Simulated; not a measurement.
TiAu under changes of volume

One of the cells (17.588 Å³/atom); the others are scaled copies at fixed shape and fractional positions:

```
Au Ti
1.0
     2.98648    0.00000    0.00000
    -1.49324    2.58636    0.00000
     0.00000    0.00000    4.55402
Au Ti
1 1
Direct
  0.33333 0.66667 0.50000
  0.00000 0.00000 0.00000
```

Measurements of this composition are mostly on another form, of space group No. 51.

* Program: an electronic-structure code
* Functional: PBEsol
* Potentials or basis: built-in PAW
* Cutoff: 420 eV (not typed: the program's choice for these potentials)
* k mesh: 10 × 10 × 6
* Occupations: fermi-dirac, width 0.05 eV
* Spin: no spin polarisation

```tsv
volume (Å³/atom)	energy over the lowest point (meV/atom)	pressure (GPa)
16.533	0.00	1.0
16.884	1.50	-2.1
17.236	9.40	-4.9
17.588	22.95	-7.3
17.940	41.45	-9.4
18.291	64.31	-11.3
18.643	?	?
```

What does the run at 18.643 Å³/atom give?

Energy over the lowest point 91.01 meV/atom; pressure -12.9 GPa.

Worked out: A Birch-Murnaghan fit of order 3 (a polynomial in V^(-2/3)) to the other rows has its minimum at 16.63 Å³/atom with B0 = V·E''(V) = 150 GPa and B' = 4.9 at fixed shape and positions, which overstates the stiffness. It gives 91.09 meV/atom at 18.643 Å³/atom, against the run's 91.01, and -dE/dV = -13.0 GPa, against -12.9.

Energies are extrapolated to zero smearing.

Caveats: the PAW data sets come from PBE, with cores solved anew for the run's functional, which leaves a small shift of forces and pressure.

Timing: 7 timed runs behind this (PBEsol single point; inputs of 2 atoms) took 2 to 3 s of wall time each (median 2.8 s), on one thread of Intel Xeon at 2.3 GHz. Launch command: `dft run input.yaml --threads 1 --pin off --max-ram 3584MiB --backend cpu --events-out ev --progress --plain --runs-dir out`. The hosts were shared with other jobs. The program was a development build.
